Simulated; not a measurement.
Relaxed bulk Na3Hg, space group P6_3/mmc (No. 194):

```yaml
crystal:
  lattice:
    - [7.00149, 0.00000, 0.00000]
    - [-3.50075, 6.06347, 0.00000]
    - [0.00000, 0.00000, 5.51942]
  atoms:
    - { symbol: Hg, position: [0.66667, 0.33333, 0.25000] }
    - { symbol: Hg, position: [0.33333, 0.66667, 0.75000] }
    - { symbol: Na, position: [0.34774, 0.17387, 0.75000] }
    - { symbol: Na, position: [0.82613, 0.17387, 0.75000] }
    - { symbol: Na, position: [0.82613, 0.65226, 0.75000] }
    - { symbol: Na, position: [0.65226, 0.82613, 0.25000] }
    - { symbol: Na, position: [0.17387, 0.82613, 0.25000] }
    - { symbol: Na, position: [0.17387, 0.34774, 0.25000] }
```

Miller indices refer to the conventional cell of P6_3/mmc (No. 194), a = 7.001 Å, b = 7.001 Å, c = 5.519 Å, α = 90.00°, β = 90.00°, γ = 120.00°.

The (001) slab of 4 planes, 8.3 Å thick with 15 Å of vacuum as cut; outer planes Na3Hg (top) and Na3Hg (bottom).

All numbers below come from DFT PBE, scalar-relativistic, plane waves, PAW. Cutoff 420 eV; k points 6×6×1 on the computed 16-atom cell (Γ-centred); Gaussian smearing, width 0.10 eV; no spin polarisation. The cell repeats along c with a dipole correction in the vacuum.

With the atoms at the bulk's places:

```yaml
Surface_energy_mean_of_both_faces: 0.29 J/m²
Work_function: 3.04 eV
```

Question: What changes when all atoms relax?

Answer: The energy falls by 0.006 J/m² a face, and the largest move is 0.08 Å.

```yaml
Surface_energy_mean_of_both_faces: 0.28 J/m²
Work_function: 3.00 eV
```

| plane (bottom to top) | atoms | spacing to next, bulk (Å) | relaxed (Å) | change (%) | rumpling (Å) |
| --- | --- | --- | --- | --- | --- |
| 1 | Na3Hg | 2.760 | 2.784 | +0.9 | 0.119 |
| 2 | Na3Hg | 2.760 | 2.764 | +0.1 | 0.041 |
| 3 | Na3Hg | 2.760 | 2.784 | +0.9 | 0.041 |
| 4 | Na3Hg |  |  |  | 0.119 |

Slabs this thin can still miss converged surface energies by a few hundredths of a J/m² and work functions by about a tenth of an eV.

Spin-orbit coupling is left out, which matters for the bands of heavy elements. Na3Hg comes from a database of computed cells and wasn't matched to a measured crystal.

γ = (E_slab − N·E_bulk)/2A = 1.489 eV / (2 × 42.45 Å²) = 17.5 meV/Å² = 0.28 J/m², with N = 16 atoms. The top plane, flat in the bulk, buckles with Na 0.12 Å above Hg.

The (001) surface of Na3Hg costs little to create, and relaxation barely changes it. Both fit a soft, sodium-rich metal whose cohesion comes largely from diffuse s and p electrons. Every plane also carries the full bulk composition, so the cut leaves no polar termination that would need to reconstruct or transfer charge between faces. Because the two faces are equivalent, the mean surface energy applies to each of them.

The clearest structural response is the buckling, with Na 0.12 Å above Hg in the top plane. Hg is the more electronegative partner and probably draws charge from Na, so the outward shift of Na should add a surface dipole that lowers the work function. The change from 3.04 to 3.00 eV has that sign, but it is too small to establish the mechanism. The low work function itself suggests that the sodium-rich electron gas outweighs the influence of Hg. Without energies for other facets, the result doesn't show whether (001) would dominate the equilibrium crystal shape.

Wall-clock times, where recorded: PBE single point (2 runs, 8 to 16 atoms), 4.4 to 28 s each; PBE cell relaxation (8 atoms), 30 s; PBE relaxation (16 atoms), 81 s. They ran on 4 threads of Arm Neoverse V1. Launch command: `dft run input.yaml --threads 4 --pin off --max-ram 10240MiB --backend cpu --events-out ev --progress --plain --runs-dir out`. The times give a sense of scale, and aren't a controlled comparison. The hosts were shared with other jobs. The program was a development build.
